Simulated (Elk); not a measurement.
A run of Elk 11.2.3 (patched build) is set up as follows.

Contents of elk.in:

```
tasks
  0

xctype
  20

rgkmax
  10.0

gmaxvr
  20.0

lmaxapw
  10

lmaxo
  8

nrmtscf
  1.5

nxlo
  2

lorbcnd
  .true.

nempty
  8

epspot
  1e-06

epsengy
  1e-05

maxscl
  120

stype
  3

swidth
  0.001837466

tforce
  .true.

sppath
  './'

avec
  0.00000000000 6.01688798081 6.01688798081
  6.01688798081 0.00000000000 6.01688798081
  6.01688798081 6.01688798081 0.00000000000

atoms
  2
  'Ra.in'
  1
  0.0046730000 -0.0021590000 -0.0066960000   0.000 0.000 0.000
  'F.in'
  2
  0.7533340000 0.7483980000 0.7571700000   0.000 0.000 0.000
  0.2538410000 0.2484180000 0.2469390000   0.000 0.000 0.000

ngridk
  7 7 7
```

File Ra.in:

```
 'Ra'                                       : spsymb
 'radium'                                   : spname
  -88.0000                                  : spzn
   411972.7979                              : spmass
  0.213201E-06    2.8800    58.4671    800    : rminsp, rmt, rmaxsp, nrmt
  25                                        : nstsp
   1   0   1   2.00000  T                   : nsp, lsp, ksp, occsp, spcore
   2   0   1   2.00000  T
   2   1   1   2.00000  T
   2   1   2   4.00000  T
   3   0   1   2.00000  T
   3   1   1   2.00000  T
   3   1   2   4.00000  T
   3   2   2   4.00000  T
   3   2   3   6.00000  T
   4   0   1   2.00000  T
   4   1   1   2.00000  T
   4   1   2   4.00000  T
   4   2   2   4.00000  T
   4   2   3   6.00000  T
   4   3   3   6.00000  T
   4   3   4   8.00000  T
   5   0   1   2.00000  T
   5   1   1   2.00000  T
   5   1   2   4.00000  T
   5   2   2   4.00000  F
   5   2   3   6.00000  F
   6   0   1   2.00000  F
   6   1   1   2.00000  F
   6   1   2   4.00000  F
   7   0   1   2.00000  F
   1                                        : apword
    0.1500   0  F                           : apwe0, apwdm, apwve
   0                                        : nlx
  7    : nlorb
   0   2                                    : lorbl, lorbord
    0.1500   0  F                           : lorbe0, lorbdm, lorbve
    0.1500   1  F
   1   2                                    : lorbl, lorbord
    0.1500   0  F                           : lorbe0, lorbdm, lorbve
    0.1500   1  F
   2   2                                    : lorbl, lorbord
    0.1500   0  F                           : lorbe0, lorbdm, lorbve
    0.1500   1  F
   2   2                                    : lorbl, lorbord
    0.1500   0  F                           : lorbe0, lorbdm, lorbve
   -2.4469   0  T
   0   2                                    : lorbl, lorbord
    0.1500   0  F                           : lorbe0, lorbdm, lorbve
   -1.2846   0  T
   1   2                                    : lorbl, lorbord
    0.1500   0  F                           : lorbe0, lorbdm, lorbve
   -0.5588   0  T
   3   2
    0.5000   0  F
    0.5000   1  F
```

The input F.in:

```
 'F'                                        : spsymb
 'fluorine'                                 : spname
  -9.00000                                  : spzn
   34631.97045                              : spmass
  0.666667E-06    1.9200    28.4379    300    : rminsp, rmt, rmaxsp, nrmt
   4                                        : nstsp
   1   0   1   2.00000  T                   : nsp, lsp, ksp, occsp, spcore
   2   0   1   2.00000  F
   2   1   1   2.00000  F
   2   1   2   3.00000  F
   1                                        : apword
    0.1500   0  F                           : apwe0, apwdm, apwve
   0                                        : nlx
   4                                        : nlorb
   0   2                                    : lorbl, lorbord
    0.1500   0  F                           : lorbe0, lorbdm, lorbve
    0.1500   1  F
   1   2                                    : lorbl, lorbord
    0.1500   0  F                           : lorbe0, lorbdm, lorbve
    0.1500   1  F
   0   2                                    : lorbl, lorbord
    0.1500   0  F                           : lorbe0, lorbdm, lorbve
   -1.0894   0  T
   1   2                                    : lorbl, lorbord
    0.1500   0  F                           : lorbe0, lorbdm, lorbve
   -0.4142   0  T
```

Potentials or basis: APW+lo converged.

The run is started by

```bash
$ OMP_NUM_THREADS=4 elk
```

Predict the largest force.

0.147 eV/Å.

What does it give for the band gap on the k mesh?

6.08 eV, indirect (least direct gap 6.20 eV).

Forces on the atoms (eV/Å):
```
Ra   0.105  0.082  0.018
F   -0.112 -0.095 -0.010
F    0.008  0.012 -0.008
```

Caveat: with lmaxo under 10 this program's forces and energies of distorted or low-symmetry cells aren't converged; spin-orbit coupling is left out, which moves the levels of the heavy elements; an odd mesh through Γ misses points on the zone boundary, where band edges often lie; forces at this basis size can be off by some per cent.

A run of the PBE single point behind this (3 atoms in its input) took 20 min on 4 threads of Intel Xeon Platinum 8488C (Sapphire Rapids). The host was shared, so the time is rough.
